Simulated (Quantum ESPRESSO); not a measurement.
Runs of Quantum ESPRESSO 7.5 on NiO2. The structure is monoclinic, space group C2/m (No. 12). Conventional cell: a = 4.875 Å, b = 2.814 Å, c = 4.802 Å, α = 90.00°, β = 109.55°, γ = 90.00°. Ni (site symmetry 2/m) is surrounded by 6 O at 1.92 to 1.95 Å. Around O (site symmetry m) lie 3 Ni at 1.92 to 1.95 Å. 

```csv
cell,gap on the mesh (eV),pressure (GPa),moment (μB)
relaxed to 2 GPa,1.03,2.0,0.00
relaxed to 10 GPa,(a),10.0,0.00
relaxed to 5 GPa,1.01,5.0,0.00
relaxed to 20 GPa,1.01,19.9,0.00
```

Alike in all rows: task relaxation of cell and atoms; level LDA; potentials or basis SSSP 1.3 efficiency PBE; spin collinear, ferromagnetic start; k mesh 6 × 6 × 3; cutoff (eV) 857; smearing fermi-dirac 0.05 eV; the mesh is coarse, so values aren't converged.

Q: Estimate the missing entries.

A: (a) 1.00.

Caveats: all runs use coarse meshes; the potentials were made for another functional, which shifts forces and pressure; an odd mesh through Γ misses points on the zone boundary, where band edges often lie.

Time and hardware: 4 timed runs behind this (LDA cell relaxation; inputs of 3 atoms) took 18 to 19 min of wall time each, on 2 MPI ranks of Intel Xeon at 2.5 GHz (Skylake/Cascade Lake). Launch command: `OMP_NUM_THREADS=1 mpirun -n 2 pw.x -nk 2 -in pw.in > pw.out`. The hosts were shared with other jobs.
